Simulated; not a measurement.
# Zr2Si single point

input.yaml

```yaml
crystal:
  lattice:
    - [-3.33585224, 3.33585224, 2.72302055]
    - [3.33585224, -3.33585224, 2.72302055]
    - [3.33585224, 3.33585224, -2.72302055]
  atoms:
    - { symbol: Si, position: [0.25, 0.25, 0.0] }
    - { symbol: Si, position: [0.75, 0.75, 0.0] }
    - { symbol: Zr, position: [0.667, 0.167, 0.834] }
    - { symbol: Zr, position: [0.167, 0.333, 0.5] }
    - { symbol: Zr, position: [0.333, 0.833, 0.166] }
    - { symbol: Zr, position: [0.833, 0.667, 0.5] }
  symmetry: { tolerance: 0.0003 }
kpoints:
  mp_grid: { grid: [8, 8, 8], shift: [0, 0, 0] }
  band_path:
    path:
      - [0.0, 0.0, 0.0]
      - [0.0, 0.0, 0.5]
      - [-0.5, 0.5, 0.5]
      - [0.0, 0.0, 0.0]
      - [0.41658206, 0.41658206, -0.41658206]
      - [-0.41658206, 0.58341794, 0.41658206]
      - [-0.5, 0.5, 0.5]
      - [0.0, 0.0, 0.5]
      - [0.25, 0.25, 0.25]
      - [0.0, 0.5, 0.0]
      - [0.0, 0.0, 0.0]
    npoints: 6
magnetization:
  spin_polarized: false
scf:
  occupations: { method: gaussian, width: 0.0236 }
  lower_state_search: "off"
  max_iter: 200
hamiltonian:
  pseudopotentials: { kind: paw }
  xc: r2scan
basis:
  ecutwfc: 500
  fft_grid_basis: typed
output:
  forces: true
  stress: true
  eigenvalues: true
  bader: true
  populations: true
  elf: true
  write_potential: true
  volumetric_format: npy
  dos:
    e_range: [-12, 8]
    de: 0.05
    projected: { site_lists: { Si: [Si], Zr: [Zr] } }
checkpoint:
  read: saved_state
```

The run starts from an earlier solution of this cell. 

Parts of the output:

```
Free energy (F): -18062.9899 eV
Harris-Foulkes:  -18062.9899 eV  (|F-HF|=3.97e-10)
Internal energy: -18062.9888 eV  (E = F + TS)
E sigma→0 (E₀):  -18062.9893 eV
Entropy (-TS):   -0.0011 eV (-0.180 meV/atom)
Fermi energy:    12.6845 eV
--- Per-component energies (eV) ---
  E_band       = -416.3781
  E_kinetic    = 1407.5295
  E_local      = -2657.9148  (includes V_loc(G=0)·N_el)
  E_nonlocal   = 365.5087
  E_hartree    = 843.4980
  E_xc         = -726.4084
  E_vxc        = -944.2576  (∫ρ·V_xc dr)
  E_paw        = -12921.9801  (= ΣΔE_a)
  E_vpaw       = -327.5354  (= ΣTr[D̂ρ^β])
  E_aug_tail   = 0.0000  (compensation charges beyond the density's cutoff)
  E_vtau       = 53.2950  (kinetic-family band-sum trace: ∫τ·v_τ [+ j·A + Jᵃ·Aᵃ] dr)
  E_ewald      = -4372.4100
  E_core_change = -0.8118  (= ΣΔE_core)
  E_smearing   = -0.0011  (= −TS)
--- Forces (eV/Å), atoms counted from 1 ---
  atom   1  Si     0.0000     0.0000     0.0000
  atom   2  Si     0.0000     0.0000     0.0000
  atom   3  Zr    -0.5346    -0.5346     0.0000
  atom   4  Zr     0.5346    -0.5346     0.0000
  atom   5  Zr     0.5346     0.5346     0.0000
  atom   6  Zr    -0.5346     0.5346     0.0000
--- Stress (GPa, compression-positive) ---
       -3.3691       0.0000       0.0000
        0.0000      -3.3691       0.0000
        0.0000       0.0000      -5.1934
  P = ⅓ Tr σ = -3.9772 GPa (-39.772 kbar)
--- Löwdin populations: 6 sites ---
  site symbol       q [e]
     0     Si      4.3898
     1     Si      4.3898
     2     Zr     11.7029
     3     Zr     11.7029
     4     Zr     11.7029
     5     Zr     11.7029
  spilling = 0.0073 (of n_electrons = 56.0000)
```

Origin: a database entry at a rescaled volume.

Time and hardware: the run behind this (6 atoms in its input) took 88 s (wall time) on one thread (processor not recorded). The program was a development build.
